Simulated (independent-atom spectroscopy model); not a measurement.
**Characterising Cs2HgO2 on paper**

What would one expect for Cs2HgO2? Wanted: its fluorescence spectrum, its thin-foil X-ray spectrum, its core-loss edges and its attenuation of X-rays.

The numbers are computed with independent-atom spectroscopy model (version 2): independent atoms, textbook formulas over atomic cross sections; no chemical shifts or fine structure; level and line energies, yields and scattering factors come from tables.

## Step 1: What is given

```
formula          : Cs2HgO2
density          : 6.029 g/cm³ (from a measured cell)
molar mass       : 498.40 g/mol
atoms per volume : 36.4 per nm³
```

```csv
element,atoms (%),mass (%)
Cs,40.0,53.3
Hg,20.0,40.2
O,40.0,6.4
```

## Step 2: X-ray fluorescence of a thick sample

Model: primary fluorescence of a thick sample under monochromatic X-rays (Sherman equation, cascade cross sections of xraylib); no secondary enhancement or detector response; lines over 1 keV and 0.3 percent, close pairs merged; depth is the 1/e depth of the way in and out.

Given to the script:

```json
{
  "elements": ["Cs", "Hg", "O"],
  "counts": [2, 1, 2],
  "density": 6.029,
  "photon_energy": 12.0,
  "incidence_angle": 45,
  "take_off_angle": 45
}
```

Units: density in g/cm³, photon_energy in keV, incidence_angle in degrees, take_off_angle in degrees.

Values from the result record (blanks as "-"):

```text
{
  "status": "converged",
  "line_element": ["Hg", "Hg", "Cs", "Cs", "Cs", "Cs", "Cs", "Cs", "Cs", "Cs", "Cs"],
  "line_name": ["Ma1+2", "Mb", "Ll", "Ln", "La1+2", "Lb1", "Lb3+4", "Lb6", "Lb2+15", "Lg1", "Lg2+3"],
  "line_energy [keV]": [2.1947, 2.2809, 3.7948, 4.1423, 4.285, 4.6199, 4.6904, 4.7811, 4.9352, 5.2806, 5.5486],
  "line_intensity [% of strongest]": [7.6233, 4.8871, 2.9501, 1.4682, 100.0, 66.261, 31.945, 1.0662, 20.416, 9.2099, 5.8805],
  "line_depth [um]": [0.80303, 0.87452, 1.3316, 1.6083, 1.7296, 2.0266, 2.0911, 2.175, 2.3198, 1.8135, 1.7183]
}
```

Spectrum (XRF), without widths or background.

```
 Hg Mα1+2 2.195      7.62 ##
    Hg Mβ 2.281      4.89 ##
    Cs Lℓ 3.795      2.95 #
    Cs Lη 4.142      1.47 
 Cs Lα1+2 4.285       100 ################################
   Cs Lβ1 4.620      66.3 #####################
 Cs Lβ3+4 4.690      31.9 ##########
   Cs Lβ6 4.781      1.07 
Cs Lβ2+15 4.935      20.4 #######
   Cs Lγ1 5.281      9.21 ###
 Cs Lγ2+3 5.549      5.88 ##
```
(% of the strongest)

## Step 3: Thin-foil X-ray spectrum

Model: thin-foil X-ray emission: photons = atoms x relativistic binary-encounter-Bethe cross section (averaged denominator) with Coster-Kronig feeding x tabulated yield and branching; no absorption or detector response; main K, L (from Ca) and M (from Gd) lines over 0.5 percent, close pairs merged.

Given to the script:

```json
{
  "elements": ["Cs", "Hg", "O"],
  "counts": [2, 1, 2],
  "density": 6.029,
  "beam_energy": 200.0,
  "range_end": 10
}
```

Units: density in g/cm³, beam_energy in keV, range_end in keV.

Values from the result record (blanks as "-"):

```text
{
  "status": "converged",
  "line_element": ["O", "Hg", "Hg", "Cs", "Cs", "Cs", "Cs", "Cs", "Cs", "Cs", "Cs", "Cs", "Hg", "Hg", "Hg"],
  "line_name": ["Ka1+2", "Ma1+2", "Mb", "Ll", "Ln", "La1+2", "Lb1", "Lb3+4", "Lb6", "Lb2+15", "Lg1", "Lg2+3", "Ll", "La2", "La1"],
  "line_energy [keV]": [0.5249, 2.1947, 2.2809, 3.7948, 4.1423, 4.285, 4.6199, 4.6904, 4.7811, 4.9352, 5.2806, 5.5486, 8.7223, 9.899, 9.989],
  "line_intensity [% of strongest]": [55.527, 85.459, 45.56, 3.8317, 1.2471, 100.0, 44.665, 17.731, 0.84787, 15.221, 6.9376, 3.9721, 2.8153, 5.6189, 49.489]
}
```

Spectrum (EDX), without widths or background.

```
 O Kα1+2 0.5249      55.5 ##################
 Hg Mα1+2 2.195      85.5 ###########################
    Hg Mβ 2.281      45.6 ###############
    Cs Lℓ 3.795      3.83 #
    Cs Lη 4.142      1.25 
 Cs Lα1+2 4.285       100 ################################
   Cs Lβ1 4.620      44.7 ##############
 Cs Lβ3+4 4.690      17.7 ######
   Cs Lβ6 4.781     0.848 
Cs Lβ2+15 4.935      15.2 #####
   Cs Lγ1 5.281      6.94 ##
 Cs Lγ2+3 5.549      3.97 #
    Hg Lℓ 8.722      2.82 #
   Hg Lα2 9.899      5.62 ##
   Hg Lα1 9.989      49.5 ################
```
(% of the strongest)

## Step 4: EELS edges

Model: core-loss signal of a thin specimen = atoms x partial cross section (first Born, Dirac-Hartree-Slater continuum), each subshell from its own tabulated edge; single scattering, no white lines; K, p, d and f edges from 35 to 3200 eV, the lower partner alone where a pair is split widely.

Given to the script:

```json
{
  "elements": ["Cs", "Hg", "O"],
  "counts": [2, 1, 2],
  "density": 6.029,
  "beam_energy": 80,
  "collection_angle": 50,
  "window": 50
}
```

Units: density in g/cm³, beam_energy in keV, collection_angle in mrad, window in eV.

Values from the result record (blanks as "-"):

```text
{
  "status": "converged",
  "edge_element": ["Hg", "Cs", "Hg", "Cs", "Hg", "O", "Hg", "Cs", "Cs"],
  "edge_name": ["O3", "N45", "N67", "N23", "N5", "K", "N3", "M45", "M3"],
  "edge_energy [eV]": [64.5, 77.5, 99.9, 161.3, 358.8, 532.0, 576.6, 726.6, 1003.0],
  "edge_cross_section [b]": [77983.0, 557860.0, 15404.0, 21250.0, 1597.9, 1802.0, 743.8, 10886.0, 637.5],
  "edge_signal [% of strongest]": [6.9894, 100.0, 1.3806, 3.8092, 0.14322, 0.32302, 0.066665, 1.9514, 0.11428]
}
```

Spectrum (EELS); heights are relative areas.

```
 Hg O3 64.50      6.99 #####################
Cs N45 77.50       100 ################################
Hg N67 99.90      1.38 ###############
Cs N23 161.3      3.81 ###################
 Hg N5 358.8     0.143 ######
   O K 532.0     0.323 #########
 Hg N3 576.6    0.0667 ###
Cs M45 726.6      1.95 ################
  Cs M3 1003     0.114 #####
```
(bars on a logarithmic scale, % of the strongest)

## Step 5: How far X-rays get

Model: mass attenuation by the mixture rule over the Elam, Ravel and Sieber tables (photoabsorption, coherent and incoherent scattering); narrow-beam half-value layer.

Given to the script:

```json
{
  "elements": ["Cs", "Hg", "O"],
  "counts": [2, 1, 2],
  "density": 6.029,
  "photon_energy": [15, 50, 80, 137.0, 146.0, 150, 182.0, 200, 356, 661.7]
}
```

Units: density in g/cm³, photon_energy in keV.

Values from the result record (blanks as "-"):

```text
{
  "status": "converged",
  "mass_attenuation [cm^2/g]": [100.33, 10.178, 2.9659, 1.477, 1.2627, 1.1818, 0.74372, 0.59871, 0.19439, 0.089681],
  "half_value_layer [mm]": [0.011459, 0.11296, 0.38763, 0.77837, 0.91051, 0.9728, 1.5459, 1.9203, 5.9144, 12.82],
  "photo_share [%]": [97.616, 94.547, 89.273, 87.419, 86.075, 85.46, 80.213, 77.089, 51.349, 24.807],
  "coherent_share [%]": [2.311, 4.4076, 7.0565, 5.5851, 5.832, 5.9367, 6.6579, 6.9673, 7.3501, 4.8403],
  "incoherent_share [%]": [0.072991, 1.0455, 3.6705, 6.996, 8.0932, 8.6036, 13.129, 15.944, 41.301, 70.352]
}
```

Linear coefficient and transmission through 1 mm:

```csv
energy (keV),μ/ρ (cm²/g),μ (1/cm),half-value layer (mm),through 1 mm
15.00,100,605,0.0115,< 1e-13
50.00,10.2,61.4,0.113,0.0022
80.00,2.97,17.9,0.388,0.17
137.0,1.48,8.91,0.778,0.41
146.0,1.26,7.61,0.911,0.47
150.0,1.18,7.13,0.973,0.49
182.0,0.744,4.48,1.55,0.64
200.0,0.599,3.61,1.92,0.70
356.0,0.194,1.17,5.91,0.89
661.7,0.0897,0.541,12.8,0.95
```

## Step 6: Outcome

| quantity | value |
| --- | --- |
| strongest fluorescence line | Cs Lα1+2, 4.285 keV |
| depth of that line | 1.73 μm |
| strongest thin-foil line | Cs Lα1+2, 4.285 keV |
| strongest loss edge | Cs N45, 77.50 eV |
| half-value layer at 15.00 and 661.7 keV | 0.0115 and 12.8 mm |

In words: In the fluorescence the strongest is Cs Lα1+2 at 4.285 keV; Cs gives 95 % of the summed signal with 40 % of the atoms. O shows nothing within the model's range and threshold. In the thin-foil spectrum the strongest is Cs Lα1+2 at 4.285 keV; Cs gives 44 % of the summed signal with 40 % of the atoms. Hg Mα1+2 follows closely at 85 %. In the loss spectrum the strongest is Cs N45 at 77.50 eV; Cs gives 92 % of the summed signal with 40 % of the atoms. Hg O3 and Cs N45 lie only 13 eV apart and may overlap. Giant resonances, which reshape such edges, are outside the model. Absorption leads at 356.0 keV and Compton scattering from 661.7 keV on. Bonding is absent from the model, so shifts and fine structure near edges are missing.
